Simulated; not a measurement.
Wanted: the native input for a run.

- Task: relaxation of cell and atoms
- Functional: RPBE
- Dispersion: D3(BJ)
- Potentials or basis: built-in PAW
- Cutoff: 420 eV (not typed: the program's choice for these potentials)
- k mesh: 7 × 7 × 7
- Occupations: fermi-dirac, width 0.05 eV
- Spin: no spin polarisation

ScGa3:

```
Ga Sc
1.0
     4.09500    0.00000    0.00000
     0.00000    4.09500    0.00000
     0.00000    0.00000    4.09500
Ga Sc
3 1
Direct
  0.50000 0.50000 0.00000
  0.50000 0.00000 0.50000
  0.00000 0.50000 0.50000
  0.00000 0.00000 0.00000
```

These files were run (other wordings do the same):

input.yaml

```yaml
crystal:
  lattice:
    - [4.095, 0.0, 0.0]
    - [0.0, 4.095, 0.0]
    - [0.0, 0.0, 4.095]
  atoms:
    - { symbol: Ga, position: [0.5, 0.5, 0.0] }
    - { symbol: Ga, position: [0.5, 0.0, 0.5] }
    - { symbol: Ga, position: [0.0, 0.5, 0.5] }
    - { symbol: Sc, position: [0.0, 0.0, 0.0] }
hamiltonian:
  xc: rpbe
  pseudopotentials: { kind: paw }
  dispersion: d3bj
kpoints:
  mp_grid: { grid: [7, 7, 7] }
scf:
  occupations: { method: fermi_dirac, width: 0.05 }
output:
  forces: true
  stress: true
relax:
  f_tol: 0.01
  max_steps: 40
  cell: { stress_tol: 0.05 }
```

Potentials or basis: built-in PAW.

Launch:

```bash
$ dft run input.yaml --threads 2 --pin off --max-ram 5632MiB --backend cpu --events-out ev --progress --plain --runs-dir out
```

Results of the run:

```json
{
 "Relaxed volume": "13.76 Å³/atom",
 "Relaxed cell": "a = 3.804 Å, b = 3.804 Å, c = 3.804 Å, α = 90.00°, β = 90.00°, γ = 90.00°",
 "Space group after relaxing (to 0.05 Å)": "Pm-3m (No. 221)",
 "Energy gained by relaxing": "260.5 meV/atom",
 "Ionic steps": "8",
 "Pressure after relaxing": "0.0 GPa"
}
```

Caveat: the volume moved by over 15 %; the plane-wave basis is chosen anew once the cell has moved, so the energies of steps on either side of that aren't comparable; the volume moved by -20 % from the deposited cell, more than functionals usually miss; the PAW data sets come from PBE, with cores solved anew for the run's functional, which leaves a small shift of forces and pressure.

Run time: 3.3 s on 2 threads of AMD EPYC 9R45 96-Core Processor (Zen 5), with other jobs on the host, peak memory 0.45 GiB.
